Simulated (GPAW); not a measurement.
Runs of GPAW 26.7.0 on AlN. The structure is hexagonal, space group P6_3mc (No. 186). The conventional cell has a = 3.113 Å, b = 3.113 Å, c = 4.981 Å, α = 90.00°, β = 90.00°, γ = 120.00°. Al (site symmetry 3m) is surrounded by 4 N at 1.89 Å. Around N (site symmetry 3m) lie 4 Al at 1.89 Å. 

```tsv
task	level	potentials or basis	cell	k mesh	cutoff (eV)	maxiter	optimizer	fmax	max steps	target pressure	other keys	gap on the mesh (eV)	pressure (GPa)	largest force (eV/Å)
single point	PBE	GPAW PAW data sets (gpaw-data 1.2.1), pw	as given	15 × 15 × 9	800	80	-	-	-	-	several, not listed	4.23	4.6	0.13
relaxation of cell and atoms	PBEsol+D3(BJ)	PAW data sets generated in the run's folder for this functional, pw	relaxed to 5 GPa	7 × 7 × 4	800	150	FIRE	0.02 eV/Å	100	5 GPa	-	(a)	4.9	0.02
single point	PBE	GPAW PAW data sets (gpaw-data 1.2.1), pw	as given	7 × 7 × 4	1200	80	-	-	-	-	several, not listed	4.23	5.2	0.13
relaxation of cell and atoms	PBE	GPAW PAW data sets (gpaw-data 1.2.1), pw	relaxed	7 × 7 × 4	800	150	BFGS	0.01 eV/Å	100	-	-	4.01	0.0	0.01
```

Alike in all rows: no spin polarisation; smearing fermi-dirac 0.05 eV.

Problem. Fill in the values left out.

Solution. (a) 4.42.

Caveats: the real-space grid changes only in steps as the cell moves (some runs); an odd mesh through Γ misses points on the zone boundary, where band edges often lie (some runs).

Wall-clock times with 4 atoms in the input: PBE single point (2 runs), 31 s to 2.6 min each; PBE cell relaxation, 2.1 min; PBEsol+D3(BJ) cell relaxation, 5.2 min. They ran on one thread of Arm Neoverse V1. This isn't a like-for-like benchmark. The hosts were shared with other jobs.
